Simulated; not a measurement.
This session for a convergence test of the k-point mesh of SnS, space group P-1 with the Python package of the program (0.2.0) holds a mistake.

Notebook, run cell by cell (the value of a cell's last expression is shown):

```python
import dft as az
from ase import Atoms
import matplotlib.pyplot as plt
```

```python
atoms = Atoms(
    ["Sn", "Sn", "S", "S"],
    scaled_positions=[
        (0.25771, 0.30376, 0.365622),
        (0.74229, 0.69624, 0.634378),
        (0.246912, 0.212354, 0.600382),
        (0.753088, 0.787646, 0.399618),
    ],
    cell=[
        (4.086628, 0.0, 0.0),
        (0.000636, 4.089161, 0.0),
        (0.125478, 1.537348, 10.847125),
    ],
    pbc=True,
)
system = az.Crystal.from_ase(atoms)
```

```python
system.resolved().sites[-1]
```

    Site(symbol='S', position=(0.753088, 0.787646, 0.399618), moment=None, axis=None, held=None, saved=None)

```python
setup = (
    system.calculation()
    .functional("lda")
    .occupations("Fixed")  # no smearing
    .basis(510)  # a bare number is in eV
    .band_table()  # levels at the mesh points
)
```

```python
rows = []
for value in [0.9, 0.7, 0.55, 0.45, 0.35]:
    r = setup.kpoints(spacing=value).run(threads=1, backend="cpu").report
    rows.append((value, r["free_energy_ev"] / len(r["lattice"]["sites"]), r.n_iterations, r["gap_by_band_count_ev"], r["n_kpoints"]))
```

    Traceback (most recent call last):
      File "<cell 5>", line 4, in <module>
        rows.append((value, r["free_energy_ev"] / len(r["lattice"]["sites"]), r.n_iterations, r["gap_by_band_count_ev"], r["n_kpoints"]))
                                                                              ^^^^^^^^^^^^^^
    AttributeError: 'dict' object has no attribute 'n_iterations'

Why does it end like this?

The fault: the report is a dict and is read by key. The change:

```diff
--- before
+++ after
@@
     r = setup.kpoints(spacing=value).run(threads=1, backend="cpu").report
-    rows.append((value, r["free_energy_ev"] / len(r["lattice"]["sites"]), r.n_iterations, r["gap_by_band_count_ev"], r["n_kpoints"]))
+    rows.append((value, r["free_energy_ev"] / len(r["lattice"]["sites"]), r["n_iterations"], r["gap_by_band_count_ev"], r["n_kpoints"]))
```

Notebook, run cell by cell (the value of a cell's last expression is shown):

(earlier cells as before)

```python
rows = []
for value in [0.9, 0.7, 0.55, 0.45, 0.35]:
    r = setup.kpoints(spacing=value).run(threads=1, backend="cpu").report
    rows.append((value, r["free_energy_ev"] / len(r["lattice"]["sites"]), r["n_iterations"], r["gap_by_band_count_ev"], r["n_kpoints"]))
```

```python
print("spacing (1/A)   F/atom (eV)    iterations  gap by band count (eV)      k-points")
for row in rows:
    print(f"{str(row[0]):>12s}  {row[1]:12.5f}  {row[2]:12d}  {row[3]:22.3f}  {row[4]:12d}")
```

    spacing (1/A)   F/atom (eV)    iterations  gap by band count (eV)      k-points
             0.9   -3374.75309             8                   1.566             4
             0.7   -3374.86651             8                   1.571             5
            0.55   -3374.86598             8                   1.423            10
            0.45   -3374.88428             8                   1.450            20
            0.35   -3374.87054             8                   1.383            26

```python
# the last row is the reference
for row in rows[:-1]:
    shift = 1000 * (row[1] - rows[-1][1])
    print(f"{row[0]}: {shift:+.2f} meV/atom" + ("  (within 5 meV)" if abs(shift) < 5 else ""))
plt.figure(figsize=(4.5, 3))
plt.plot([str(row[0]) for row in rows], [1000 * (row[1] - rows[-1][1]) for row in rows], "o-")
plt.xlabel("spacing (1/A)")
plt.ylabel("F - F(last) (meV/atom)")
plt.tight_layout()
plt.savefig("kconv.png", dpi=100)
```

    0.9: +117.45 meV/atom
    0.7: +4.03 meV/atom  (within 5 meV)
    0.55: +4.56 meV/atom  (within 5 meV)
    0.45: -13.74 meV/atom

Notes:
- Along an axis with an odd division the mesh misses the point at one half; a gap read on a finite mesh is an upper bound on this functional's gap.
- Semilocal gaps usually lie well under measured ones.
- A row within the bound is followed by one outside it, so the series isn't shown to be converged.
- This cell is a computed structure, which may not be the phase found in nature.
- Levels are Kohn-Sham eigenvalues on this mesh, without spin-orbit coupling.
- Shifts are counted from the finest mesh, which is itself no proven limit.
- Finished in 16 s on 1 thread of Arm Neoverse V2 (shared host), peak memory 0.54 GiB.
